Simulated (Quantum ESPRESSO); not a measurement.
Runs of Quantum ESPRESSO 7.5 on HoAs. The structure is cubic, space group Fm-3m (No. 225). The conventional cell has a = 5.769 Å, b = 5.769 Å, c = 5.769 Å, α = 90.00°, β = 90.00°, γ = 90.00°. Around Ho (site symmetry m-3m) lie 6 As at 2.88 Å. As (site symmetry m-3m) is surrounded by 6 Ho at 2.88 Å. 

| level | U | hubbard projectors | gap on the mesh (eV) | pressure (GPa) | moment (μB) |
| --- | --- | --- | --- | --- | --- |
| PBEsol+U | Ho f U = 6 eV | atomic | none | (b) | 4.02 |
| PBEsol+U | Ho f U = 3 eV | atomic | none | -1.1 | 3.87 |
| PBEsol+U | Ho f U = 8 eV | atomic | none | -1.4 | 4.02 |
| PBEsol+U | Ho f U = 4 eV | atomic | none | -0.8 | 3.90 |
| PBEsol+U | Ho f U = 1 eV | atomic | none | (a) | 3.87 |
| PBEsol | - | ortho-atomic | none | -1.8 | 3.87 |
| PBEsol+U | Ho f U = 5 eV | atomic | none | -1.4 | 3.97 |
| PBEsol+U | Ho f U = 2 eV | atomic | none | -1.2 | 3.87 |

Alike in all rows: task single point; potentials or basis SSSP 1.3 efficiency PBE; spin collinear, ferromagnetic start; cell as given; k mesh 8 × 8 × 8; cutoff (eV) 748; smearing fermi-dirac 0.05 eV.

Task: Fill in the values left out.

Result: (a) -1.5; (b) -1.7.

Caveats: the potentials were made for another functional, which shifts forces and pressure; the magnetic or orbital state may not be the lowest; spin-orbit coupling is left out, which moves the levels of the heavy elements; without U or exact exchange the f levels are misplaced, which can close gaps and shift moments and volumes (some runs).

A k mesh can miss the band edges, and the runs leave out spin-orbit coupling on As, Ho.

A gap of «none» marks a metal or a gap under the smearing width.

Wall-clock times with 2 atoms in the input: PBEsol single point, 2.8 min; PBEsol+U single point (7 runs), 1.9 to 3.8 min each. They ran on one thread of Arm Neoverse V2. Launch command of the longest: `OMP_NUM_THREADS=1 pw.x -in pw.in > pw.out`. This isn't a like-for-like benchmark. The hosts were shared, so the times are rough.
